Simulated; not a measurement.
**CuHO: gradients before and after relaxing the atoms**

Start: an entry of the Crystallography Open Database (COD), atoms as given.

```
CELL_PARAMETERS angstrom
5.69990 0.00000 0.00000
-0.02469 5.87575 0.00000
-0.36163 -0.16023 8.05650
ATOMIC_POSITIONS crystal
Cu 0.53953 0.74364 0.37534
Cu 0.26006 0.00768 0.13408
Cu 0.25201 0.49314 0.11801
Cu 0.03006 0.75000 0.37882
Cu 0.76373 0.00984 0.62895
Cu 0.48743 0.75473 0.87074
Cu 0.25567 0.48674 0.61743
Cu 0.97811 0.75244 0.87471
H 0.68160 0.02850 0.18601
H 0.53483 0.33548 0.42554
H 0.96635 0.35186 0.30428
H 0.66269 0.47217 0.05776
H 0.18109 0.03043 0.58279
H 0.48657 0.16238 0.81989
H 0.95001 0.15213 0.95113
H 0.84335 0.46880 0.67208
O 0.95796 0.01619 0.01972
O 0.55048 0.02877 0.26150
O 0.51982 0.46992 0.98471
O 0.96729 0.48740 0.23546
O 0.04206 0.02885 0.50578
O 0.47595 0.02936 0.74389
O 0.54044 0.46877 0.50132
O 0.98437 0.47411 0.74707
```

Atoms are numbered from 1 in the order listed; like atoms form one site, named after its first atom.

Computed with an electronic-structure code: DFT, PBE, plane waves and PAW, scalar-relativistic, 420 eV cutoff, Γ-centred 4×4×3 k-points, Fermi–Dirac smearing 0.02 eV.

The largest force at the start is 0.47 eV/Å. Relaxing the ions at fixed cell moves them by 0.102 Å at most (atom 3, Cu) and 0.078 Å rms. End positions:

```
CELL_PARAMETERS angstrom
5.69990 0.00000 0.00000
-0.02469 5.87575 0.00000
-0.36163 -0.16023 8.05650
ATOMIC_POSITIONS crystal
Cu 0.53220 0.74281 0.37651
Cu 0.26097 0.99139 0.13483
Cu 0.25481 0.51014 0.11685
Cu 0.02961 0.74871 0.37828
Cu 0.76187 0.99459 0.63067
Cu 0.48743 0.75586 0.86983
Cu 0.25652 0.50108 0.61623
Cu 0.98342 0.75408 0.87505
H 0.67820 0.01352 0.18568
H 0.52950 0.34056 0.43057
H 0.97226 0.35874 0.29467
H 0.66288 0.48854 0.06094
H 0.17651 0.01713 0.58741
H 0.48353 0.15640 0.81187
H 0.95451 0.14485 0.96009
H 0.84797 0.48252 0.66796
O 0.96236 0.00583 0.02491
O 0.54589 0.01876 0.26007
O 0.51987 0.48180 0.98802
O 0.97222 0.49742 0.22956
O 0.03594 0.01507 0.51168
O 0.47613 0.02036 0.73913
O 0.53709 0.47587 0.50409
O 0.98979 0.48733 0.74211
```

```json
{"site": "Cu1", "atom": "1", "moved (Å)": "0.044", "first shell before": "2 O at 1.92–1.93 Å, angle 176°", "first shell after": "2 O at 1.89 Å, angle 176°", "V_zz before (10²¹ V/m²)": "-3.62", "η before": "0.22"}
{"site": "Cu3", "atom": "3", "moved (Å)": "0.102", "first shell before": "2 O at 1.91–1.92 Å, angle 173°", "first shell after": "2 O at 1.88–1.89 Å, angle 171°", "V_zz before (10²¹ V/m²)": "-4.04", "η before": "0.30"}
{"site": "Cu4", "atom": "4", "moved (Å)": "0.009", "first shell before": "2 O at 1.91–1.93 Å, angle 170°", "first shell after": "2 O at 1.88–1.90 Å, angle 170°", "V_zz before (10²¹ V/m²)": "-3.82", "η before": "0.14"}
{"site": "Cu5", "atom": "5", "moved (Å)": "0.092", "first shell before": "2 O at 1.91–1.92 Å, angle 173°", "first shell after": "2 O at 1.87–1.89 Å, angle 171°", "V_zz before (10²¹ V/m²)": "-3.98", "η before": "0.40"}
{"site": "Cu6", "atom": "6", "moved (Å)": "0.010", "first shell before": "2 O at 1.93 Å, angle 175°", "first shell after": "2 O at 1.89 Å, angle 175°", "V_zz before (10²¹ V/m²)": "-3.61", "η before": "0.14"}
{"site": "Cu7", "atom": "7", "moved (Å)": "0.085", "first shell before": "2 O at 1.91 Å, angle 173°", "first shell after": "2 O at 1.87–1.88 Å, angle 172°", "V_zz before (10²¹ V/m²)": "-4.03", "η before": "0.42"}
{"site": "Cu8", "atom": "8", "moved (Å)": "0.032", "first shell before": "2 O at 1.92–1.93 Å, angle 174°", "first shell after": "2 O at 1.88–1.90 Å, angle 174°", "V_zz before (10²¹ V/m²)": "-3.64", "η before": "0.33"}
{"site": "H13", "atom": "13", "moved (Å)": "0.091", "first shell before": "1 O at 0.98 Å", "first shell after": "1 O at 0.99 Å", "V_zz before (10²¹ V/m²)": "3.61", "η before": "0.03"}
{"site": "H14", "atom": "14", "moved (Å)": "0.074", "first shell before": "1 O at 0.98 Å", "first shell after": "1 O at 0.98 Å", "V_zz before (10²¹ V/m²)": "3.71", "η before": "0.02"}
{"site": "O19", "atom": "19", "moved (Å)": "0.074", "first shell before": "1 H at 0.98 Å, 2 Cu at 1.91–1.93 Å", "first shell after": "1 H at 0.98 Å, 2 Cu at 1.88–1.89 Å", "V_zz before (10²¹ V/m²)": "9.23", "η before": "0.43"}
{"site": "O21", "atom": "21", "moved (Å)": "0.102", "first shell before": "1 H at 0.98 Å, 2 Cu at 1.91 Å", "first shell after": "1 H at 0.99 Å, 2 Cu at 1.87–1.88 Å", "V_zz before (10²¹ V/m²)": "8.68", "η before": "0.62"}
{"site": "O22", "atom": "22", "moved (Å)": "0.065", "first shell before": "1 H at 0.98 Å, 2 Cu at 1.92–1.93 Å; also 1 H at 2.08 Å", "first shell after": "1 H at 0.98 Å, 2 Cu at 1.89 Å; also 1 H at 2.06 Å", "V_zz before (10²¹ V/m²)": "9.24", "η before": "0.50"}
```

(1) What are V_zz and η after the relaxation?

Results:

(1) 

```tsv
site	atom	V_zz after	η after	change of V_zz
Cu1	1	-4.45	0.26	-0.83
Cu3	3	-4.86	0.28	-0.82
Cu4	4	-4.64	0.12	-0.82
Cu5	5	-4.74	0.41	-0.76
Cu6	6	-4.47	0.15	-0.86
Cu7	7	-4.91	0.43	-0.88
Cu8	8	-4.41	0.22	-0.77
H13	13	3.58	0.03	-0.03
H14	14	3.81	0.02	+0.10
O19	19	9.34	0.43	+0.11
O21	21	8.87	0.70	+0.19
O22	22	9.67	0.45	+0.43
```

The largest change of V_zz is on Cu7, from -4.03 to -4.91. In per cent, |V_zz| changes by +19 to +24 on Cu, -1 to +3 on H, +1 to +5 on O (all sites that start above 0.5). The table leaves out 12 of the 24 sites, with |V_zz| up to 9.82; their tensors move by 0.83 at most along any direction. The statements above cover all sites.

Semilocal functionals underestimate gradients at Cu(I) with two or three neighbours, in Cu₂O by a fifth to nearly a half.
Before: At this cell the principal stresses reach 5 GPa in size with PBE, which can matter for small gradients.

Run times: of two timed runs behind this (inputs of 24 atoms), the shorter needed 88 s of wall time and the longer 5.7 min, on 2 threads of Arm Neoverse V2. Launch command: `dft run input.yaml --threads 2 --pin off --max-ram 5120MiB --backend cpu --events-out ev --progress --plain --runs-dir out`. The hosts were shared, and the program was a development build.
